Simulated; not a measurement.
# GeP: a listed cell, distorted in several ways, part 2 of 2

Aim: see how energy, forces, stress and gap of GeP answer to moves of single atoms, random distortions, further strains and shifts, swapped elements, other functionals. Nothing is relaxed unless a step says so.

DFT PBE, scalar-relativistic, plane waves, PAW.

**6. Functional and cell changed: r2SCAN**

Against the listed cell: strain xx, yy, zz, yz, xz, xy = -0.3, -0.3, -3.3, +0.0, +0.0, +0.0 %; atoms moved by 0.10 Å root mean square, at most 0.10 Å.

File input.yaml:

```yaml
crystal:
  lattice:
    - [-1.7664182, 1.7664182, 2.697994925]
    - [1.7664182, -1.7664182, 2.697994925]
    - [1.7664182, 1.7664182, -2.697994925]
  atoms:
    - { symbol: Ge, position: [-0.0179179359, -0.0179179359, 0.0] }
    - { symbol: P, position: [0.4449179359, 0.4449179359, 0.0] }
basis:
  ecutwfc: 500
kpoints:
  mp_grid: { grid: [16, 16, 16] }
hamiltonian:
  xc: r2scan
scf:
  occupations: { method: gaussian, width: 0.1 }
output:
  forces: true
  stress: true
  eigenvalues: true
```

Launch:

```bash
dft run input.yaml --threads 1 --pin off --max-ram 1331MiB --backend cpu --events-out ev --progress --plain --runs-dir out
```

The log of the run (excerpt; [...] marks lines left out):

```text
Warning: RAYON_NUM_THREADS=1 ignored (pool sized by the plan → 1); use --threads N
[...]
Pseudopotentials: kind: paw
Pseudopotential: Ge, paw, valence charge 14, recommended cutoff 500 eV (meta_gga), Ge.paw
Pseudopotential: P, paw, valence charge 5, recommended cutoff 500 eV (meta_gga), P.paw
Functional definition: r2SCAN
[...]
Crystal: 2 atoms, lattice volume = 33.673 Å³
Basis set: ecut = 500 eV, 885 PW (Γ), exchange–correlation on 108×108×108 points (64 copies of the dense FFT grid, shifted against one another)
Bands: 14, of which v1, the nominal top of the filled ones, is band 10 counted from 1 (9 counted from 0)
Symmetry: 8 space group operations
Space group: I4mm (ITA 107), of the structure as read, at distance tolerance 3.2e-5 Å
k-points: 349 of 4096 (time reversal used)
[...]
SCF iter   1: F=—  HF=-5061.741272 eV  |F-HF|=—  |Δ(HF+E_count)|=         —  Δρ=5.92e-3  dr2=6.18e-3  dr2_τ=5.71e-3  ethr=1.77e-3  ⟨swp⟩=6.0  Hψ=30274  notcnv=0
[...]
SCF iter   6: F=-5061.774233 eV  HF=-5061.774233 eV  |F-HF|=3.58e-9  |Δ(HF+E_count)|=   1.89e-7  Δρ=1.01e-5  dr2=3.86e-8  dr2_τ=1.13e-8  ethr=5.26e-10  ⟨swp⟩=6.1  Hψ=26497  notcnv=0
[...]
SCF converged after 6 iterations
Free energy (F): -5061.774233 eV
[...]
E sigma→0 (E₀):  -5061.772632 eV
Entropy (-TS):   -0.003202 eV (-1.601 meV/atom)
Fermi energy:    10.552881 eV
[...]
--- Forces (eV/Å), atoms counted from 1 ---
  atom   1  Ge    -0.00000000    -0.00000000     0.66289179
  atom   2  P      0.00000000     0.00000000    -0.66286789
[...]
--- Stress (GPa, compression-positive) ---
        4.338890       0.000000      -0.000000
        0.000000       4.338890       0.000000
       -0.000000       0.000000       0.236481
  P = ⅓ Tr σ = 2.9714 GPa (29.714 kbar)
--- Band table (eV; the first three rows and the last of 349) ---
  k-point 0: bands = ["-14.8318", "-14.8235", "-14.8078", "-14.8067", "-14.8067", "-4.7484", "9.1099", "9.1099", "9.9855", "10.1519", "15.5392", "16.4804", "16.6220", "16.6220"]
[...]
```

Wall time 14 s (1 thread of an x86-64 CPU, shared host); peak memory 0.62 GiB.

**7. One element swapped, cell strained: Ge → Sn, first probe**

What differs from the listed cell: Sn takes all sites of Ge, and lengths are scaled by 1.050 as a first guess of the size; strain xx, yy, zz, yz, xz, xy = +4.2, +4.2, +4.2, +0.0, +0.0, +0.0 %.

File input.yaml:

```yaml
crystal:
  lattice:
    - [-1.9388913627, 1.9388913627, 3.0533162232]
    - [1.9388913627, -1.9388913627, 3.0533162232]
    - [1.9388913627, 1.9388913627, -3.0533162232]
  atoms:
    - { symbol: Sn, position: [0.0, 0.0, 0.0] }
    - { symbol: P, position: [0.427, 0.427, 0.0] }
basis:
  ecutwfc: 420
kpoints:
  mp_grid: { grid: [6, 6, 6] }
hamiltonian:
  xc: pbe
scf:
  occupations: { method: gaussian, width: 0.1 }
output:
  forces: true
  stress: true
  eigenvalues: true
```

Launch:

```bash
dft run input.yaml --threads 1 --pin off --max-ram 1331MiB --backend cpu --events-out ev --progress --plain --runs-dir out
```

The log of the run (excerpt; [...] marks lines left out):

```text
Warning: RAYON_NUM_THREADS=1 ignored (pool sized by the plan → 1); use --threads N
[...]
Pseudopotentials: kind: paw
Pseudopotential: Sn, paw, valence charge 14, recommended cutoff 420 eV (normal), Sn.paw
Pseudopotential: P, paw, valence charge 5, recommended cutoff 420 eV (normal), P.paw
Functional definition: PBE
[...]
Crystal: 2 atoms, lattice volume = 45.913 Å³
Basis set: ecut = 420 eV, 919 PW (Γ), exchange–correlation on 60×60×60 points (8 copies of the dense FFT grid, shifted against one another)
Bands: 14, of which v1, the nominal top of the filled ones, is band 10 counted from 1 (9 counted from 0)
Symmetry: 8 space group operations
Space group: I4mm (ITA 107), of the structure as read, at distance tolerance 3.6e-5 Å
k-points: 30 of 216 (time reversal used)
[...]
SCF iter   1: F=—  HF=-6779.899966 eV  |F-HF|=—  |Δ(HF+E_count)|=         —  Δρ=1.69e-3  dr2=1.17e-3  ethr=1.77e-3  ⟨swp⟩=5.8  Hψ=2582  notcnv=0
[...]
SCF iter   6: F=-6779.899359 eV  HF=-6779.899359 eV  |F-HF|=2.79e-10  |Δ(HF+E_count)|=   1.33e-8  Δρ=2.16e-6  dr2=1.63e-9  ethr=5.14e-10  ⟨swp⟩=5.6  Hψ=2358  notcnv=0
[...]
SCF converged after 6 iterations
Free energy (F): -6779.899359 eV
[...]
E sigma→0 (E₀):  -6779.897124 eV
Entropy (-TS):   -0.004469 eV (-2.235 meV/atom)
Fermi energy:    9.388800 eV
[...]
--- Forces (eV/Å), atoms counted from 1 ---
  atom   1  Sn    -0.00000000    -0.00000000    -0.18861739
  atom   2  P      0.00000000     0.00000000     0.18862773
[...]
--- Stress (GPa, compression-positive) ---
       -1.239723      -0.000000       0.000000
       -0.000000      -1.239723      -0.000000
        0.000000      -0.000000       1.758336
  P = ⅓ Tr σ = -0.2404 GPa (-2.404 kbar)
--- Band table (eV; the first three rows and the last of 30) ---
  k-point 0: bands = ["-12.1810", "-12.1750", "-12.1624", "-12.1536", "-12.1536", "-3.4763", "7.2294", "7.9504", "7.9504", "8.3238", "13.2358", "13.9640", "13.9640", "14.6676"]
[...]
```

It took 1.1 s on 1 thread of an x86-64 CPU, shared host; peak memory 0.34 GiB.

**8. One element swapped, cell strained: Ge → Sn**

Changes to input.yaml since step 7:

```diff
@@ -11,3 +11,3 @@
 kpoints:
-  mp_grid: { grid: [6, 6, 6] }
+  mp_grid: { grid: [16, 16, 16] }
 hamiltonian:
@@ -20 +20,2 @@
   eigenvalues: true
+  populations: true
```

Launch:

```bash
dft run input.yaml --threads 1 --pin off --max-ram 1331MiB --backend cpu --events-out ev --progress --plain --runs-dir out
```

The log of the run (excerpt; [...] marks lines left out):

```text
Warning: RAYON_NUM_THREADS=1 ignored (pool sized by the plan → 1); use --threads N
[...]
Pseudopotentials: kind: paw
Pseudopotential: Sn, paw, valence charge 14, recommended cutoff 420 eV (normal), Sn.paw
Pseudopotential: P, paw, valence charge 5, recommended cutoff 420 eV (normal), P.paw
Functional definition: PBE
[...]
Crystal: 2 atoms, lattice volume = 45.913 Å³
Basis set: ecut = 420 eV, 919 PW (Γ), exchange–correlation on 60×60×60 points (8 copies of the dense FFT grid, shifted against one another)
Bands: 14, of which v1, the nominal top of the filled ones, is band 10 counted from 1 (9 counted from 0)
Symmetry: 8 space group operations
Space group: I4mm (ITA 107), of the structure as read, at distance tolerance 3.6e-5 Å
k-points: 349 of 4096 (time reversal used)
[...]
SCF converged after 6 iterations
Free energy (F): -6779.935398 eV
[...]
E sigma→0 (E₀):  -6779.934044 eV
Entropy (-TS):   -0.002709 eV (-1.354 meV/atom)
Fermi energy:    9.408719 eV
[...]
--- Forces (eV/Å), atoms counted from 1 ---
  atom   1  Sn    -0.00000000    -0.00000000    -0.15998291
  atom   2  P      0.00000000     0.00000000     0.15995756
[...]
--- Stress (GPa, compression-positive) ---
       -0.771098      -0.000000       0.000000
       -0.000000      -0.771098      -0.000000
        0.000000      -0.000000       0.969932
  P = ⅓ Tr σ = -0.1908 GPa (-1.908 kbar)
--- Band table (eV; the first three rows and the last of 349) ---
  k-point 0: bands = ["-12.1840", "-12.1798", "-12.1674", "-12.1568", "-12.1568", "-3.4782", "7.2263", "7.9460", "7.9460", "8.3270", "13.2356", "13.9646", "13.9646", "14.6626"]
[...]
--- Löwdin populations: 2 sites ---
  site symbol       q [e]
     0     Sn     13.6362
     1      P      5.2910
  spilling = 0.003832 (of n_electrons = 19.000000)
```

Run time: 13 s. Hardware: 1 thread of an x86-64 CPU, shared host; peak memory 0.55 GiB.

By site:

| atom | Löwdin electrons |
| --- | --- |
| Sn1 | 13.64 |
| P2 | 5.29 |

**9. A distortion that keeps the symmetry**

Against the listed cell: strain xx, yy, zz, yz, xz, xy = +2.0, +2.0, +5.0, +0.0, +0.0, +0.0 %; atoms moved by 0.06 Å root mean square, at most 0.06 Å.

File input.yaml:

```yaml
crystal:
  lattice:
    - [-1.80683752, 1.80683752, 2.92907623]
    - [1.80683752, -1.80683752, 2.92907623]
    - [1.80683752, 1.80683752, -2.92907623]
  atoms:
    - { symbol: Ge, position: [0.0107507615, 0.0107507615, 0.0] }
    - { symbol: P, position: [0.4162492385, 0.4162492385, 0.0] }
basis:
  ecutwfc: 420
kpoints:
  mp_grid: { grid: [16, 16, 16] }
hamiltonian:
  xc: pbe
scf:
  occupations: { method: gaussian, width: 0.1 }
output:
  forces: true
  stress: true
  eigenvalues: true
```

Launch:

```bash
dft run input.yaml --threads 1 --pin off --max-ram 1331MiB --backend cpu --events-out ev --progress --plain --runs-dir out
```

The log of the run (excerpt; [...] marks lines left out):

```text
Warning: RAYON_NUM_THREADS=1 ignored (pool sized by the plan → 1); use --threads N
[...]
Pseudopotentials: kind: paw
Pseudopotential: Ge, paw, valence charge 14, recommended cutoff 420 eV (normal), Ge.paw
Pseudopotential: P, paw, valence charge 5, recommended cutoff 420 eV (normal), P.paw
Functional definition: PBE
[...]
Crystal: 2 atoms, lattice volume = 38.250 Å³
Basis set: ecut = 420 eV, 765 PW (Γ), exchange–correlation on 54×54×54 points (8 copies of the dense FFT grid, shifted against one another)
Bands: 14, of which v1, the nominal top of the filled ones, is band 10 counted from 1 (9 counted from 0)
Symmetry: 8 space group operations
Space group: I4mm (ITA 107), of the structure as read, at distance tolerance 3.4e-5 Å
k-points: 349 of 4096 (time reversal used)
[...]
SCF iter   1: F=—  HF=-5050.560650 eV  |F-HF|=—  |Δ(HF+E_count)|=         —  Δρ=1.23e-3  dr2=3.41e-4  ethr=1.77e-3  ⟨swp⟩=6.0  Hψ=29457  notcnv=0
[...]
SCF iter   6: F=-5050.560244 eV  HF=-5050.560244 eV  |F-HF|=4.19e-9  |Δ(HF+E_count)|=   3.79e-8  Δρ=9.76e-6  dr2=3.47e-8  ethr=5.26e-10  ⟨swp⟩=5.9  Hψ=25802  notcnv=0
[...]
SCF converged after 6 iterations
Free energy (F): -5050.560244 eV
[...]
E sigma→0 (E₀):  -5050.559022 eV
Entropy (-TS):   -0.002443 eV (-1.222 meV/atom)
Fermi energy:    9.005647 eV
[...]
--- Forces (eV/Å), atoms counted from 1 ---
  atom   1  Ge    -0.00000000    -0.00000000    -0.49119514
  atom   2  P      0.00000000     0.00000000     0.49118990
[...]
--- Stress (GPa, compression-positive) ---
       -3.610525      -0.000000      -0.000000
       -0.000000      -3.610525       0.000000
       -0.000000      -0.000000       0.178771
  P = ⅓ Tr σ = -2.3474 GPa (-23.474 kbar)
--- Band table (eV; the first three rows and the last of 349) ---
  k-point 0: bands = ["-15.7570", "-15.7563", "-15.7539", "-15.7388", "-15.7388", "-4.8651", "7.0831", "7.7576", "7.8136", "7.8136", "12.4514", "13.1182", "13.1182", "14.4967"]
[...]
```

It took 8.4 s on 1 thread of an x86-64 CPU, shared host; peak memory 0.51 GiB.

**10. All points side by side**

The summary covers parts 1 to 2.

| step | case | energy (meV/atom) | pressure (GPa) | largest force (eV/Å) | gap on the mesh (eV) |
| --- | --- | --- | --- | --- | --- |
| 2 | random moves and strain, cell strained | +0.0 | 10.3 | 3.24 | 0.00 |
| 3 | a distortion that keeps the symmetry | -184.8* | 15.1 | 0.33 | 0.00 |
| 4 | one atom moved | -152.9* | 8.5 | 1.82 | 0.00 |
| 5 | another functional, on a distorted cell: r2SCAN | n/a | -9.2 | 0.52 | 0.00 |
| 6 | functional and cell changed: r2SCAN | n/a | 3.0 | 0.66 | 0.00 |
| 8 | one element swapped, cell strained: Ge → Sn | n/a | -0.2 | 0.16 | 0.00 |
| 9 | a distortion that keeps the symmetry | -298.1* | -2.3 | 0.49 | 0.00 |

Energies are counted from step 2, with the smearing taken to zero; a star marks another k mesh, which can shift energies by itself, so starred rows don't rank against the others. Other atoms or functionals have another zero of energy (n/a). A gap of 0.00 means none on the mesh at this level.

**Reading.** Among the distorted cells of the listed formula and level the largest force, 3.24 eV/Å, comes in step 2, shared by 2 atoms. The pressure is 15.1 GPa in the smallest cell and -2.3 GPa in the largest; between them shape and moved atoms count too. The distorted cells of the listed formula and level show no gap on the mesh.
